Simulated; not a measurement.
# YAs: a relaxation

Wanted: a converged relaxation for YAs, and a check of what comes out. The structure is shown as the input types it.

The COD entry's cell or inner coordinates are ideal or old and differ from later refinements, so a difference from it is no clean test against experiment.

Computed with an electronic-structure code (DFT, PBE, PAW with the program's default frozen-core files, scalar-relativistic, unless a step's input says otherwise).

### Step 1. The structure to begin with

The structure is cubic, space group Fm-3m (No. 225). The conventional cell has a = 5.810 Å, b = 5.810 Å, c = 5.810 Å, α = 90.00°, β = 90.00°, γ = 90.00°. Around Y (site symmetry m-3m) lie 6 As at 2.90 Å. Around As (site symmetry m-3m) lie 6 Y at 2.90 Å.

Structure file:

```cif
data_structure
_symmetry_space_group_name_H-M 'Fm-3m'
_symmetry_Int_Tables_number 225
_cell_length_a 5.8100
_cell_length_b 5.8100
_cell_length_c 5.8100
_cell_angle_alpha 90.000
_cell_angle_beta 90.000
_cell_angle_gamma 90.000
_cell_volume 196.12
loop_
_atom_site_label
_atom_site_type_symbol
_atom_site_symmetry_multiplicity
_atom_site_Wyckoff_symbol
_atom_site_fract_x
_atom_site_fract_y
_atom_site_fract_z
_atom_site_occupancy
Y1 Y 4 b 0.50000 0.00000 0.00000 1
As1 As 4 a 0.00000 0.00000 0.00000 1
```

### Step 2. Running it

Contents of input.yaml:

```yaml
crystal:
  lattice:
    - [0.0, 2.905, 2.905]
    - [2.905, 0.0, 2.905]
    - [2.905, 2.905, 0.0]
  atoms:
    - { symbol: "Y", position: [0.5, 0.5, 0.5], spin: 2.0 }
    - { symbol: As, position: [0.0, 0.0, 0.0] }
kpoints:
  mp_grid: { grid: [12, 12, 12] }
scf:
  occupations: { method: fermi_dirac, width: 0.05 }
  max_iter: 50
hamiltonian:
  xc: pbe
  pseudopotentials: { kind: paw }
output:
  forces: true
  stress: true
relax:
  f_tol: 0.005
  max_steps: 50
  cell: {}
```

Run with:

```
> dft run input.yaml --threads 1 --pin off --max-ram 2048MiB --backend cpu --events-out ev --progress --plain --runs-dir out
```

Standard output:

```text
Error: inconsistent input (magnetization.spin_polarized): false but per-atom `spin:`, `per_species`, `initial_magnetization`, `magnetic_field`, or `spin_locking` is set
```

Wall time 0.03 s (1 thread of Arm Neoverse V1, shared host); peak memory 0.032 GiB.

### Step 3. Diagnosis

Nothing was computed: the input was turned down at the start. It says: «inconsistent input (magnetization.spin_polarized): false but per-atom `spin:`, `per_species`, `initial_magnetization`, `magnetic_field`, or `spin_locking` is set»

The atoms carry spins in the input while the run has one spin channel.

Remedy: make the spin settings agree.

### Step 4. Second try

Besides the cure, the input differs in scf.max_iter.

Edit input.yaml of step 2 so:

```diff
@@ -6,3 +6,3 @@
   atoms:
-    - { symbol: "Y", position: [0.5, 0.5, 0.5], spin: 2.0 }
+    - { symbol: "Y", position: [0.5, 0.5, 0.5] }
     - { symbol: As, position: [0.0, 0.0, 0.0] }
@@ -12,3 +12,2 @@
   occupations: { method: fermi_dirac, width: 0.05 }
-  max_iter: 50
 hamiltonian:
```

Run with:

```
> dft run input.yaml --threads 1 --pin off --max-ram 2048MiB --backend cpu --events-out ev --progress --plain --runs-dir out
```

The main lines of its log:

```text
[...]
Basis set: ecut = 420 eV, 941 PW (Γ), exchange–correlation on 60×60×60 points (8 copies of the dense FFT grid, shifted against one another)
[...]
k-points: 72 of 1728
[...]
SCF iter   1: F=—  HF=-8707.945794 eV  |F-HF|=—  |Δ(HF+E_count)|=         —  Δρ=6.04e-4  dr2=1.93e-4  ethr=1.77e-3  ⟨swp⟩=5.9  Hψ=5754  notcnv=0
preconditioner: auto → Kerker (q_TF=auto, 2.455 Å⁻¹)  [metal: Δε(μ)=0.117 eV  Ē_g=7.399 eV  σ=0.050 eV  W_gap=0.44  n_scr=14 (ndim 8)  ℏωp=15.0 eV  f_vac=0.000  D(μ)=0.27/eV (n_scr^D=0)]
SCF iter   2: F=—  HF=-8707.945309 eV  |F-HF|=—  |Δ(HF+E_count)|=   4.85e-4  Δρ=3.14e-4  dr2=3.42e-5  ethr=7.41e-7  ⟨swp⟩=2.5  Hψ=2782  notcnv=0
[...]
relax step   1: F+E_penalty+E_count = -8707.94532968 eV  Δ(F+E_penalty+E_count) = +0.000e0 eV  max|allowed force component| = 1.436e-29 eV/Å  Δτ_max = 0.0000 Å  P = +0.598 GPa  Ω = 49.031 Å³  (6 SCF iters, dr2 threshold 1.00e-7 eV, accepted)
[...]
relax step   2: F+E_penalty+E_count = -8707.94518020 eV  Δ(F+E_penalty+E_count) = +1.495e-4 eV  max|allowed force component| = 1.328e-29 eV/Å  Δτ_max = 0.0000 Å  P = -0.621 GPa  Ω = 49.823 Å³  energy of the carried Pulay correction = -5.061e-5 eV  (6 SCF iters
[...]
relax step   3: F+E_penalty+E_count = -8707.94600956 eV  Δ(F+E_penalty+E_count) = -6.799e-4 eV  max|allowed force component| = 9.729e-30 eV/Å  Δτ_max = 0.0000 Å  P = -0.007 GPa  Ω = 49.416 Å³  energy of the carried Pulay correction = -2.471e-5 eV  (8 SCF iters
[...]
SCF iter   3: F=—  HF=-8707.946035 eV  |F-HF|=—  |Δ(HF+E_count)|=   1.39e-7  Δρ=2.24e-6  dr2=2.32e-10  ethr=5.88e-12  ⟨swp⟩=2.0  Hψ=1494  notcnv=0
SCF iter   4: F=-8707.946035 eV  HF=-8707.946035 eV  |F-HF|=1.07e-10  |Δ(HF+E_count)|=   1.79e-8  Δρ=2.25e-7  dr2=6.50e-12  ethr=1.00e-12  ⟨swp⟩=3.9  Hψ=5499  notcnv=0
[...]
relax step   4: F+E_penalty+E_count = -8707.94603480 eV  Δ(F+E_penalty+E_count) = -2.525e-5 eV  max|allowed force component| = 8.595e-30 eV/Å  Δτ_max = 0.0000 Å  P = -0.007 GPa  Ω = 49.416 Å³  stress off target by 7.11e-3 GPa  SCF on the basis re-selected at t
[...]
SCF converged after 4 iterations
Free energy (F): -8707.946035 eV
[...]
E sigma→0 (E₀):  -8707.944973 eV
[...]
Fermi energy:    10.499591 eV
[...]
  P = ⅓ Tr σ = -0.0071 GPa (-0.071 kbar)
--- Relaxed structure (3 steps of the walk, 2 accepted, 1 SCFs on fresh bases) ---
[...]
```

Wall time 13 s (1 thread of Arm Neoverse V1, shared host); peak memory 0.38 GiB.

### Step 5. What came out

```
                           quantity                              value
                          first try                            refused
                              cause  moments without spin polarisation
                         second try                          converged
energy (zero set by the potentials)                      -8707.9460 eV
                           pressure                          -0.01 GPa
                    gap on the mesh          none (metal on this mesh)
                      largest force                         0.000 eV/Å
```

The second try converges.
